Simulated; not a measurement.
# Varying the input for HfPbO$_{3}$

The reference input for the program (plane-wave DFT with PAW):

```yaml
crystal:
  lattice:
    - [4.155481, 0.0, 0.0]
    - [0.0, 4.155481, 0.0]
    - [0.0, 0.0, 4.155481]
  atoms:
    - { symbol: Hf, position: [0.5, 0.5, 0.5] }
    - { symbol: Pb, position: [0.0, 0.0, 0.0] }
    - { symbol: O, position: [0.0, 0.5, 0.5] }
    - { symbol: O, position: [0.5, 0.0, 0.5] }
    - { symbol: O, position: [0.5, 0.5, 0.0] }
basis:
  ecutwfc: 420
kpoints:
  mp_grid: { grid: [6, 6, 6] }
hamiltonian:
  xc: pbe
scf:
  occupations: { method: gaussian, width: 0.1 }
output:
  forces: true
  stress: true
  eigenvalues: true
```

Command:

```bash
dft run input.yaml --threads 1 --pin off --max-ram 1331MiB --backend cpu --events-out ev --progress --plain --runs-dir out
```

The run converges in 7 SCF iterations on 20 irreducible k-points: pressure 1.24 GPa, gap on the sampled k-points 2.42 eV.

Settings here are deliberately varied, not converged. Each trial's input is given as a difference from the reference's; energies are extrapolated to zero smearing where there is one, and pressure is positive in compression. Charged cells sit in a uniform background, and their pressures hang on that convention.

Trial 1:

```diff
 basis:
-  ecutwfc: 420
+  ecutwfc: "32 Ry"
 scf:
+  n_extra_bands: 0
+  max_iter: 52
```

The program refuses the input:

```text
Error: inconsistent input (scf.n_extra_bands, scf.occupations.method): n_bands = 29 leaves no empty band above the 29 bands per channel that the deck's 58 electrons occupy, and the occupations search for the Fermi level (a smearing at a finite width, or tetrahedra): a level found among occupied bands alone can fill a metal as an insulator …
```

Next try, with these keys changed back:

```diff
 scf:
-  n_extra_bands: 0
```

The run converges in 7 SCF iterations on 20 irreducible k-points: energy 2.05 meV per atom below the reference, pressure 1.26 GPa, gap on the sampled k-points 2.42 eV.

Trial 2:

```diff
 crystal:
   atoms:
-    - { symbol: O, position: [0.0, 0.5, 0.5] }
+    - { symbol: O, position: [0.0481292057, 0.5, 0.5] }
 basis:
-  ecutwfc: 420
+  ecutwfc: -300
 hamiltonian:
+  dispersion: d4
 scf:
-  occupations: { method: gaussian, width: 0.1 }
+  occupations: { method: fermi_dirac, width: "600 K" }
+  algorithm: direct_min
+  max_iter: 96
```

The program refuses the input:

```text
Error: invalid value for `basis.ecutwfc`: must be finite and > 0; got -300 eV
```

Trial 3:

```diff
 basis:
+  ecutrho_ratio: 0
 kpoints:
-  mp_grid: { grid: [6, 6, 6] }
+  mp_grid: { grid: [-2, 2, 2] }
 scf:
-  occupations: { method: gaussian, width: 0.1 }
+  occupations: { method: fixed }
+  max_iter: 85
+magnetization:
+  spin_polarized: true
```

The program refuses the input:

```text
Error: YAML parse error: error: line 16 column 21: invalid u32
```

Next try, with these keys changed back:

```diff
 kpoints:
-  mp_grid: { grid: [-2, 2, 2] }
+  mp_grid: { grid: [6, 6, 6] }
```

The program refuses the input:

```text
Error: invalid value for `basis.ecutrho_ratio`: must be in [1, 1024]; got 0
```

Next try, with these keys changed back:

```diff
 basis:
-  ecutrho_ratio: 0
```

The run converges in 10 SCF iterations on 20 irreducible k-points: the reference's energy to 0.01 meV per atom, pressure 1.24 GPa, gap on the sampled k-points 2.42 eV, cell moment 0.00 μB. It warns that no starting moments were given.

Trial 4:

```diff
+total_charge: -1
 scf:
+  convergence: { dr2_threshold: "1e-9 eV" }
 output:
+  dos: { method: smearing }
```

The run converges in 10 SCF iterations on 20 irreducible k-points: pressure 0.48 GPa (with the neutralising background of the charged cell), no gap. It warns that the SCF threshold is loose for the stress.